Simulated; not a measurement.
## ZrSi: frozen-core PAW against all-electron methods

```xyz
4
Lattice="1.8820 -4.9585 0.0000 1.8820 4.9585 0.0000 0.0000 0.0000 3.7480" Properties=species:S:1:pos:R:3 pbc="T T T"
Zr    1.8820    1.4439    2.8110
Zr    1.8820   -1.4439    0.9370
Si    1.8820    4.1889    2.8110
Si    1.8820   -4.1889    0.9370
```

Atom numbers follow the list: Zr1, Zr2, Si3, Si4.

The cell is COD entry 1530135, as deposited and not checked against the literature; nothing was relaxed.

All numbers are computed: DFT, PBE, PAW with the program's default frozen-core files, scalar-relativistic; DFT, PBE, all-electron LAPW, scalar-relativistic.

For PAW: a Γ-centred 9×9×9 k mesh, Fermi–Dirac smearing of 0.05 eV, cutoff 420 eV, no spin polarisation. LAPW targets a basis error of 0.5 meV/atom. The runs share mesh, smearing and spin set-up. Plane-wave (PAW) pressures include the program's estimate of the Pulay term.

Stress and pressure are positive in compression.

Levels count from the Fermi level.

PAW results:

| quantity | PAW |
| --- | --- |
| pressure (GPa) | 1.82 |
| stress xx (GPa) | 1.42 |
| stress yy (GPa) | 2.08 |
| stress zz (GPa) | 1.98 |
| force on Si3, y (eV/Å) | -0.159 |
| highest filled level at C0 (eV) | -0.493 |
| lowest empty level at C0 (eV) | 0.168 |
| highest filled level at Z (eV) | -1.992 |
| lowest empty level at Z (eV) | 2.660 |
| highest filled level at Γ (eV) | -0.778 |
| lowest empty level at Γ (eV) | 0.464 |

(1) What does all-electron LAPW give for the same quantities?

## Answers

(1) 
| quantity | LAPW |
| --- | --- |
| pressure (GPa) | 1.83 |
| stress xx (GPa) | 1.43 |
| stress yy (GPa) | 2.08 |
| stress zz (GPa) | 1.97 |
| force on Si3, y (eV/Å) | -0.161 |
| highest filled level at C0 (eV) | -0.493 |
| lowest empty level at C0 (eV) | 0.171 |
| highest filled level at Z (eV) | -1.993 |
| lowest empty level at Z (eV) | 2.661 |
| highest filled level at Γ (eV) | -0.778 |
| lowest empty level at Γ (eV) | 0.463 |

Of two timed runs behind this (inputs of 4 atoms), the shorter needed 31 s of wall time and the longer 46 s, on one thread (processor not recorded). Launch command: `dft run input.yaml --threads 1 --pin off --max-ram 3072MiB --backend cpu --events-out ev --progress --plain --runs-dir out`. The program was a development build.
